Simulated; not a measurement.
**Calculated with an electronic-structure code: Sr2TiO4, settings compared**

Launch command:

```bash
dft run input.yaml --threads 1 --pin off --max-ram 2560MiB --backend cpu --events-out ev --progress --plain --runs-dir out
```

input.yaml:

```yaml
crystal:
  lattice:
    - [-1.94158158, 1.94158158, 6.29864261]
    - [1.94158158, -1.94158158, 6.29864261]
    - [1.94158158, 1.94158158, -6.29864261]
  atoms:
    - { symbol: Sr, position: [0.355, 0.355, 0.0] }
    - { symbol: Sr, position: [0.645, 0.645, 0.0] }
    - { symbol: Ti, position: [0.0, 0.0, 0.0] }
    - { symbol: O, position: [0.5, 0.0, 0.5] }
    - { symbol: O, position: [0.0, 0.5, 0.5] }
    - { symbol: O, position: [0.152, 0.152, 0.0] }
    - { symbol: O, position: [0.848, 0.848, 0.0] }
kpoints:
  mp_grid: { grid: [7, 7, 7], shift: [0, 0, 0] }
magnetization:
  spin_polarized: true
scf:
  occupations: { method: fermi_dirac }
hamiltonian:
  pseudopotentials: { kind: paw }
  xc: r2scan
  hubbard:
    projectors: all-electron-ortho-atomic
    sites: [{ species: Ti, l: d, u_eff: 6.79 }]
basis:
  ecutwfc: 500
output:
  forces: true
  stress: true
  eigenvalues: true
```

Origin of the cell: a database entry, scaled a little.

The smearing width isn't typed, so it takes its default of 0.1 eV.

Output of this run (shortened):

```
basis.fft_grid_basis auto: the FFT boxes are laid along the combinations [[1, 0, 1], [0, 1, 1], [0, 0, 1]] of the cell's own vectors, 3.883, 3.883 and 6.871 Å long. The dense box has 30×30×54 points. […]
Sr: projections on atomic orbitals take those of the free atom [Ar 3d10] 4s2 4p6 5s2, of charge +0.00 (hamiltonian.pseudopotentials.projection_atoms); the dataset's partial waves leave at mos […]
Ti: projections on atomic orbitals take those of the free atom [Ne] 3s2 3p6 3d2 4s2, of charge +0.00 (hamiltonian.pseudopotentials.projection_atoms); the dataset's partial waves leave at most […]
O: projections on atomic orbitals take those of the free atom [He] 2s2 2p4, of charge +0.00 (hamiltonian.pseudopotentials.projection_atoms); the dataset's partial waves leave at most 1.9e-8 o […]
band count auto-derived: 36 (N_el = 56.0; filled up to band 28; 35 by the electrons, moments and atoms)
Pseudopotentials: kind: paw
Pseudopotential: Sr, paw, valence charge 10, recommended cutoff 500 eV (meta_gga), Sr.paw
Pseudopotential: Ti, paw, valence charge 12, recommended cutoff 500 eV (meta_gga), Ti.paw
Pseudopotential: O, paw, valence charge 6, recommended cutoff 500 eV (meta_gga), O.paw
Functional definition: r2SCAN
  exchange = r2scan_x(k0 = k0, k1 = k1, a1 = a1)
[… 16 lines left out …]
Initial density: superposition of atomic densities (chi_scale 0.1, normalization cell, long waves kept (reshape's long-wave potential 0.17 eV rms))
Functional: x = r2scan, c = r2scan; τ floored in thin density (d = 2e-4 eV/Å³)
SCF iter   1: F=—  HF=-11896.834600 eV  Δρ=3.44e-2  dr2=6.33e0  dr2_τ=1.38e-1  dr2_m=0.00e0  M=0.000 μB ∫|m|=0.000 μB
SCF iter   2: F=—  HF=-11896.311942 eV  Δρ=2.24e-2  dr2=2.46e0  dr2_τ=1.59e-2  dr2_m=0.00e0  M=0.000 μB ∫|m|=0.000 μB  defer=109
SCF iter   3: F=—  HF=-11895.956044 eV  Δρ=8.05e-3  dr2=1.88e-1  dr2_τ=4.11e-3  dr2_m=7.33e-4  M=0.055 μB ∫|m|=0.055 μB  defer=92
SCF iter   4: F=—  HF=-11896.049548 eV  Δρ=7.79e-3  dr2=1.69e-1  dr2_τ=3.99e-3  dr2_m=5.85e-4  M=0.000 μB ∫|m|=0.010 μB  defer=117
SCF iter   5: F=—  HF=-11896.145418 eV  Δρ=3.92e-3  dr2=5.14e-2  dr2_τ=9.22e-4  dr2_m=0.00e0  M=0.000 μB ∫|m|=0.000 μB  defer=34
[… 2 lines left out …]
SCF iter   8: F=—  HF=-11896.210456 eV  Δρ=3.14e-4  dr2=1.86e-4  dr2_τ=3.04e-6  dr2_m=0.00e0  M=0.000 μB ∫|m|=0.000 μB  defer=35
SCF iter   9: F=—  HF=-11896.210551 eV  Δρ=6.70e-5  dr2=1.35e-5  dr2_τ=4.63e-7  dr2_m=0.00e0  M=0.000 μB ∫|m|=0.000 μB  defer=35
SCF iter  10: F=—  HF=-11896.210554 eV  Δρ=3.08e-5  dr2=3.04e-6  dr2_τ=8.85e-8  dr2_m=0.00e0  M=0.000 μB ∫|m|=0.000 μB  defer=69
SCF iter  11: F=—  HF=-11896.210554 eV  Δρ=1.30e-5  dr2=5.84e-7  dr2_τ=2.46e-8  dr2_m=0.00e0  M=0.000 μB ∫|m|=0.000 μB  defer=69
SCF iter  12: F=-11896.210554 eV  HF=-11896.210554 eV  Δρ=3.36e-6  dr2=4.58e-8  dr2_τ=8.03e-10  dr2_m=0.00e0  M=0.000 μB ∫|m|=0.000 μB
SCF 1 converged in 12 iterations: F = -11896.210554 eV  dr2 = 4.58e-8
SCF converged after 12 iterations
Magnetization: 0.0000 μB (28.0000 up, 28.0000 down)
Absolute magnetization: 0.0000 μB (∫|ρ↑−ρ↓|)
Spin contamination: 0.0000 ħ² per cell (⟨S²⟩ above its minimum at these occupations)
Per-site moments (μB) at R_I (Å): [(0.0, 1.054865), (0.0, 1.054865), (0.0, 0.789850), (0.0, 0.800902), (0.0, 0.800902), (0.0, 0.789850), (0.0, 0.789850)]
Free energy (F): -11896.210554 eV
Harris-Foulkes:  -11896.210554 eV  (|F-HF|=6.24e-9)
Internal energy: -11896.210554 eV  (E = F + TS)
E sigma→0 (E₀):  -11896.210554 eV
Fermi energy:    10.868349 eV
--- Per-component energies (eV) ---
  E_band       = -332.263580
  E_kinetic    = 1479.354388
  E_local      = -3828.990923  (includes V_loc(G=0)·N_el)
  E_nonlocal   = 591.132879
  E_hartree    = 1347.108313
  E_xc         = -722.195767
  E_vxc        = -922.804117  (∫ρ·V_xc dr)
  E_hubbard    = 5.318305  (on-site DFT+U / exact-exchange correction)
  E_vhub       = 3.716090  (the Hubbard potential's part of the band-sum identity)
  E_paw        = -7124.032069  (= ΣΔE_a)
  E_vpaw       = -404.462222  (= ΣTr[D̂ρ^β])
  E_aug_tail   = 0.004459  (compensation charges beyond the density's cutoff)
  E_vtau       = 55.571970  (kinetic-family band-sum trace: ∫τ·v_τ [+ j·A + Jᵃ·Aᵃ] dr)
  E_ewald      = -3643.236844
  E_core_change = -0.673294  (= ΣΔE_core)
[… 7 lines left out …]
  atom   4  O      0.000000     0.000000     0.000000
  atom   5  O      0.000000     0.000000     0.000000
  atom   6  O      0.000000     0.000000     1.796675
  atom   7  O      0.000000     0.000000    -1.796675
  max |Σ_I F_I| component: 5.20e-18 eV/Å
--- Stress (GPa, compression-positive) ---
        3.494401       0.000000       0.000000
        0.000000       3.494401       0.000000
        0.000000       0.000000       7.368696
  P = ⅓ Tr σ = 4.7858 GPa (47.858 kbar)
Occupation matrices written to <dir>
```

The same input was run again with these changes:

1. `scf.initial_density.chi_scale` default → 0.0; `scf.algorithm` default → direct_min; `kpoints.mp_grid.grid` [7, 7, 7] → [4, 4, 4]
2. `basis.ecutwfc` 500 → "550 eV"
3. `kpoints.mp_grid.grid` [7, 7, 7] → [5, 5, 5]
4. `basis.ecutwfc` 500 → 30; `scf.max_iter` default → 50

| run | end | SCF iterations | P (GPa) | max force component (eV/Å) | gap on mesh (eV) | moment (μB) | ΔE(σ→0) (meV/atom) |
| --- | --- | --- | --- | --- | --- | --- | --- |
| base | converged | 12 | 4.79 | 1.797 | 3.80 | 0.00 | 0 |
| 1 | converged | 11 | 4.80 | 1.795 | 3.75 | 0.00 | 1.32 |
| 2 | converged | 12 | 4.78 | 1.796 | 3.80 | 0.00 | -0.90 |
| 3 | converged | 12 | 4.79 | 1.796 | 3.83 | 0.00 | 0.24 |
| 4 | input refused | 0 | – | – | – | – | – |

Energies are compared only where functional, datasets, charge and starting cell are the same.

Caveats of the base run: spin is on but no moment was typed.

The base run took 24 s on 1 thread of Intel(R) Xeon(R) 6975P-C (Granite Rapids) (shared host), peak memory 0.9 GiB, from the program's own first density.
